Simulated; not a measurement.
# ⁴³Ca NMR of the central transition in Ca2HN

Cell: an entry of the Crystallography Open Database (COD), ions relaxed with PBE at fixed cell.

Space group Fd-3m:1 (No. 227); a = 10.1300 Å.

```
site  Wyckoff  site symmetry       x       y       z
  Ca      32e            .3m  0.8872  0.8872  0.3872
   H      16c           .-3m  0.6250  0.6250  0.1250
   N      16d           .-3m  0.1250  0.1250  0.6250
```

One atom of each set is listed; the run and its k-mesh use a cell of 16 atoms with edges of 7.16, 7.16, 7.16 Å.

Level of theory: DFT, PBE, plane waves and PAW, scalar-relativistic, 420 eV cutoff, Γ-centred 5×5×5 k-points, Fermi–Dirac smearing 0.05 eV.

⁴³Ca has I = 7/2 and Q = -40.80 mb (Pyykkö 2018); at 9.4 T its Larmor frequency is ν₀ = 27.0 MHz. Only the quadrupole interaction is simulated: positions count from each site's isotropic chemical shift, and J coupling is left out, as are shift anisotropy and dipolar coupling, which fast spinning averages.

Simulated pattern of one Ca site (fast magic-angle spinning, Gaussian broadening 0.08 kHz):

```json
{"offset (kHz)": "-1.851", "height": "0"}
{"offset (kHz)": "-1.808", "height": "1"}
{"offset (kHz)": "-1.764", "height": "3"}
{"offset (kHz)": "-1.721", "height": "5"}
{"offset (kHz)": "-1.677", "height": "5"}
{"offset (kHz)": "-1.634", "height": "5"}
{"offset (kHz)": "-1.590", "height": "5"}
{"offset (kHz)": "-1.547", "height": "6"}
{"offset (kHz)": "-1.503", "height": "6"}
{"offset (kHz)": "-1.460", "height": "6"}
{"offset (kHz)": "-1.416", "height": "6"}
{"offset (kHz)": "-1.373", "height": "6"}
{"offset (kHz)": "-1.329", "height": "6"}
{"offset (kHz)": "-1.286", "height": "6"}
{"offset (kHz)": "-1.242", "height": "7"}
{"offset (kHz)": "-1.199", "height": "8"}
{"offset (kHz)": "-1.156", "height": "24"}
{"offset (kHz)": "-1.112", "height": "64"}
{"offset (kHz)": "-1.069", "height": "76"}
{"offset (kHz)": "-1.025", "height": "59"}
{"offset (kHz)": "-0.982", "height": "48"}
{"offset (kHz)": "-0.938", "height": "43"}
{"offset (kHz)": "-0.895", "height": "40"}
{"offset (kHz)": "-0.851", "height": "38"}
{"offset (kHz)": "-0.808", "height": "38"}
{"offset (kHz)": "-0.764", "height": "37"}
{"offset (kHz)": "-0.721", "height": "37"}
{"offset (kHz)": "-0.677", "height": "37"}
{"offset (kHz)": "-0.634", "height": "38"}
{"offset (kHz)": "-0.590", "height": "39"}
{"offset (kHz)": "-0.547", "height": "40"}
{"offset (kHz)": "-0.503", "height": "42"}
{"offset (kHz)": "-0.460", "height": "46"}
{"offset (kHz)": "-0.416", "height": "51"}
{"offset (kHz)": "-0.373", "height": "59"}
{"offset (kHz)": "-0.329", "height": "78"}
{"offset (kHz)": "-0.286", "height": "100"}
{"offset (kHz)": "-0.242", "height": "70"}
{"offset (kHz)": "-0.199", "height": "16"}
{"offset (kHz)": "-0.155", "height": "1"}
```

Question: Which |C_Q| and η does the pattern imply?

Answer: The pattern spans 1.52 kHz before broadening and its centre of gravity is at -0.710 kHz, which fixes P_Q; the places of the horns and steps fix η. That gives P_Q = 2.74 MHz, |C_Q| = 2.74 MHz and η = 0.00. The sign of C_Q can't be read from the pattern.

An axis of threefold or higher order runs through Ca, so V_zz lies along it and η is zero.

Time and hardware: a run of the calculation behind this (16 atoms in its input) took 35 s of wall time on one thread of Intel Xeon Platinum 8375C (Ice Lake). Command: `dft run input.yaml --threads 1 --pin off --max-ram 2560MiB --backend cpu --events-out ev --progress --plain --runs-dir out`. The host was shared with other jobs. The program was a development build.
